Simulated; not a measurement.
**LuPd$_{3}$, one cell by several methods**

```
CELL_PARAMETERS angstrom
4.04353 0.00000 0.00000
0.00000 4.04353 0.00000
0.00000 0.00000 4.04353
ATOMIC_POSITIONS crystal
Lu 0.00000 0.00000 0.00000
Pd 0.50000 0.00000 0.50000
Pd 0.00000 0.50000 0.50000
Pd 0.50000 0.50000 0.00000
```

Atom numbers follow the list: Lu1, Pd2, Pd3, Pd4.

The cell is the one relaxed in the Materials Project (mp-1158), not relaxed further here; entries there can be hypothetical.

Spin polarisation is left out, and whether a magnetic state lies lower isn't shown here.

Spin–orbit coupling is left out, though it moves levels of the heavy atoms by tenths of an eV or more.

Levels of theory: DFT, LDA, PAW with the program's default frozen-core files, scalar-relativistic; DFT, LDA, all-electron PAW with datasets made for the crystal, scalar-relativistic; DFT, LDA, all-electron LAPW, scalar-relativistic.

For PAW: a Γ-centred 9×9×9 k mesh, Fermi–Dirac smearing of 0.08 eV, cutoff 420 eV, no spin polarisation; the PAW files were made with PBE, and the program remakes their frozen cores for this functional. The crystal-made all-electron datasets (AE datasets) take a cutoff of 340 eV at this cell. LAPW targets a basis error of 1 meV/atom. The runs share mesh, smearing and spin set-up. Plane-wave (PAW) pressures include the program's estimate of the Pulay term.

Stress and pressure are positive in compression.

Spin–orbit coupling is left out, which moves gradients at and beside heavy atoms by some per cent and at worst by a factor of two.

In a metal, gradients converge slowly with the k mesh: the values move by tens of per cent from one mesh to another, at times in sign, so only the comparison on one mesh counts.

Levels count from the Fermi level.

```
                             quantity     PAW  AE datasets    LAPW
                       pressure (GPa)   -7.91        -7.92   -7.92
       highest filled level at X (eV)  -0.750       -0.752  -0.752
         lowest empty level at X (eV)   0.074        0.074   0.074
       highest filled level at M (eV)  -0.840       -0.839  -0.839
         lowest empty level at M (eV)   2.085        2.086   2.086
       highest filled level at Γ (eV)  -0.361       -0.358  -0.358
         lowest empty level at Γ (eV)   0.072        0.072   0.072
field gradient Vzz at Pd2 (10²¹ V/m²)       ?            ?       –
```

Task: Give the missing entry: row "field gradient Vzz at Pd2 (10²¹ V/m²)", column "PAW".

Result: -7.30.

Task: Fill in "AE datasets" for the row "field gradient Vzz at Pd2 (10²¹ V/m²)".

Result: -7.20.

Time and hardware: 3 timed runs behind this (inputs of 4 atoms) took 19 to 53 s of wall time each, on one thread (processor not recorded). The program was a development build.
